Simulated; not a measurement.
LaN, one cell by several methods

```xyz
2
Lattice="0.0000 2.6503 2.6503 2.6503 0.0000 2.6503 2.6503 2.6503 0.0000" Properties=species:S:1:pos:R:3 pbc="T T T"
La    0.0000    0.0000    0.0000
N     2.6503    2.6503    2.6503
```

Atoms are numbered in the order listed.

Conventional cell: a = 5.301 Å, b = 5.301 Å, c = 5.301 Å, α = 90.00°, β = 90.00°, γ = 90.00°. La (atom 1) is surrounded by 6 N at 2.65 Å. N (atom 2) has 6 La at 2.65 Å as nearest neighbours.

The cell is the one relaxed in the Materials Project (mp-256), not relaxed further here; entries there can be hypothetical.

No spin–orbit coupling, which matters for the heavy atoms here.

Methods: DFT, r2SCAN, PAW with the program's default frozen-core files, scalar-relativistic; DFT, r2SCAN, all-electron PAW with datasets made for the crystal, scalar-relativistic; DFT, r2SCAN, all-electron LAPW, scalar-relativistic.

For PAW: a Γ-centred 12×12×12 k mesh, Fermi–Dirac smearing of 0.05 eV, cutoff 500 eV, no spin polarisation; the PAW files were made with PBE, and the program remakes their frozen cores for this functional. The crystal-made all-electron datasets (AE datasets) take a cutoff of 320 eV at this cell. LAPW targets a basis error of 0.5 meV/atom. The runs share mesh, smearing and spin set-up. Plane-wave (PAW) pressures include the program's estimate of the Pulay term.

Stress and pressure are positive in compression.

Levels count from the top of the valence band.

| quantity | PAW | AE datasets | LAPW |
| --- | --- | --- | --- |
| pressure (GPa) | 0.32 | 0.38 | 0.38 |
| band gap (eV) | 0.192 | 0.191 | 0.191 |
| highest filled level at Γ (eV) | -0.495 | -0.494 | -0.494 |
| lowest empty level at Γ (eV) | 3.045 | 3.042 | 3.042 |
| highest filled level at W (eV) | -0.455 | -0.455 | -0.455 |
| lowest empty level at W (eV) | 2.899 | 2.906 | 2.906 |

PAW's pressure differs from the LAPW value by -0.06 GPa.

Cost: 3 timed runs behind this (inputs of 2 atoms) needed 16 to 24 s of wall time each, on one thread (processor not recorded). Launch command: `dft run input.yaml --threads 1 --pin off --max-ram 2048MiB --backend cpu --events-out ev --progress --plain --runs-dir out`. The program was a development build.
